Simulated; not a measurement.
**Compressing Cs₂RbScCl₆: a fit and a missing row**

Cs₂RbScCl₆, Fm-3m, a = 11.285 Å. The structure is a Materials Project entry; whether it is the stable form wasn't checked. The program: PBE, PAW, 420 eV, Γ-centred 4×4×4 mesh on 10 atoms, Gaussian smearing 0.02 eV; no spin polarisation. Shape and atoms are relaxed at each volume; pressure is positive in compression.

```tsv
V (Å³/atom)	P (GPa)
31.617	2.86
32.694	1.93
33.772	1.16
34.850	?
35.928	0.00
37.006	-0.43
38.084	-0.77
39.521	-1.13
```

Take V0 = 35.928 Å³/atom, fit the third-order Birch–Murnaghan form to the other rows, and predict the missing pressure.

With the Eulerian strain f = ½[(V0/V)^(2/3) − 1] and y = P/[3f(1 + 2f)^(5/2)], the form is the line y = B0 + 1.5 B0 (B0′ − 4) f. Rows (f, y): 0.04448, 17.32; 0.03245, 16.94; 0.02106, 16.56; -0.00976, 15.43; -0.01905, 14.85; -0.03078, 14.34. Means f = 0.006400, y = 15.907; Σ(Δf)² = 0.004635, ΣΔfΔy = 0.1832; the slope is their ratio. y = 15.65 + 39.52 f GPa, so B0 = 15.7 GPa and B0′ = 4 + 2 × (39.52)/(3 × 15.65) = 5.68. At V = 34.850, f = 0.01026, y = 16.055 and P = 0.52 GPa. The run gave 0.52 GPa, the same to the digits shown.

Cost: 8 runs of about 10 core-minutes in all, on AMD EPYC (Zen 3) (shared hosts).